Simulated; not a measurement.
# Calculated quadrupolar parameters for NaCaAlSi2O7

The cell is a computed structure from the Materials Project (it need not be an observed phase), taken as it stands.

Space group Cmm2 (No. 35); a = 10.8863, b = 10.9174, c = 5.1082 Å.

| site | Wyckoff | site symmetry | x | y | z |
| --- | --- | --- | --- | --- | --- |
| Na | 4d | .m. | 0.3414 | 0.0000 | 0.5149 |
| Ca | 4e | m.. | 0.5000 | 0.3355 | 0.4873 |
| Al | 4c | ..2 | 0.2500 | 0.2500 | 0.0008 |
| Si7 | 4d | .m. | 0.1417 | 0.0000 | 0.9540 |
| Si8 | 4e | m.. | 0.5000 | 0.1428 | 0.0455 |
| O11 | 4d | .m. | 0.1348 | 0.0000 | 0.2675 |
| O12 | 4e | m.. | 0.5000 | 0.1536 | 0.7327 |
| O15 | 2b | mm2 | 0.5000 | 0.0000 | 0.1569 |
| O16 | 2a | mm2 | 0.0000 | 0.0000 | 0.8178 |
| O17 | 8f | 1 | 0.6195 | 0.7912 | 0.1911 |
| O18 | 8f | 1 | 0.7965 | 0.1215 | 0.8139 |

One atom of each set is listed; the run and its k-mesh use a cell of 24 atoms with edges of 7.71, 7.71, 5.11 Å.

The numbers come from a DFT calculation (PBE, plane waves and PAW, scalar-relativistic, 420 eV cutoff, Γ-centred 3×3×4 k-points, Fermi–Dirac smearing 0.02 eV).

C_Q = eQV_zz/h, which is 24.18 MHz for Q = 1 b and V_zz = 10²¹ V/m²; η = (V_xx − V_yy)/V_zz. ν_Q = 3|C_Q|/[2I(2I − 1)].

Na-23: I = 3/2, Q = 104.0 mb; Ca-43: I = 7/2, Q = -40.80 mb; ²⁷Al: I = 5/2, Q = 146.6 mb; 17O: I = 5/2, Q = -25.58 mb. Nuclear quadrupole moments: year-2017 set (Pyykkö).

Q: Give the quadrupolar parameters of the distinct sites.

A: 

```csv
site,atoms,first shell,C_Q (MHz),η,ν_Q (MHz)
Na,2,8 O at 2.52–2.85 Å,-1.22,0.18,0.610
Ca,2,8 O at 2.35–2.81 Å,2.72,0.66,0.194
Al,2,4 O at 1.77–1.78 Å,6.49,0.43,0.974
O11,2,"1 Si at 1.60 Å; also 2 Ca at 2.58 Å, 1 Na at 2.58 Å, 2 Al at 3.30 Å",-2.81,0.14,0.421
O12,2,"1 Si at 1.60 Å; also 1 Ca at 2.35 Å, 2 Na at 2.65 Å, 2 Al at 3.22 Å",-2.67,0.15,0.401
O15,1,"2 Si at 1.66 Å, angle 140°; also 2 Na at 2.52 Å",-4.96,0.24,0.744
O16,1,"2 Si at 1.69 Å, angle 131°; also 2 Ca at 2.46 Å",-4.02,0.50,0.604
O17,4,"1 Si at 1.66 Å, 1 Al at 1.78 Å, angle 119°; also 1 Ca at 2.43 Å, 1 Na at 2.85 Å",-3.38,0.59,0.507
O18,4,"1 Si at 1.65 Å, 1 Al at 1.77 Å, angle 121°; also 1 Na at 2.52 Å, 1 Ca at 2.81 Å",-3.45,0.49,0.518
```

At O11 and O12 V_zz points along its bond to Si (within 7°) in each case. At O15 and O16 V_zz runs parallel to the line that joins its two neighbours (within 1°) in each case.

Si has no stable isotope with a ground-state quadrupole moment in the table, so these sites are left out.

The largest force is 0.3 eV/Å, so the atoms aren't at the calculated equilibrium and relaxing them would move these values.

The run took 60 s of wall time (60 s of CPU time) and 0.64 GiB at its peak, on 1 thread of Arm Neoverse V2 (aarch64; 8 cores open to the job, memory cap 2.5 GiB, no GPU), a shared host with a load of 0.5 a core.
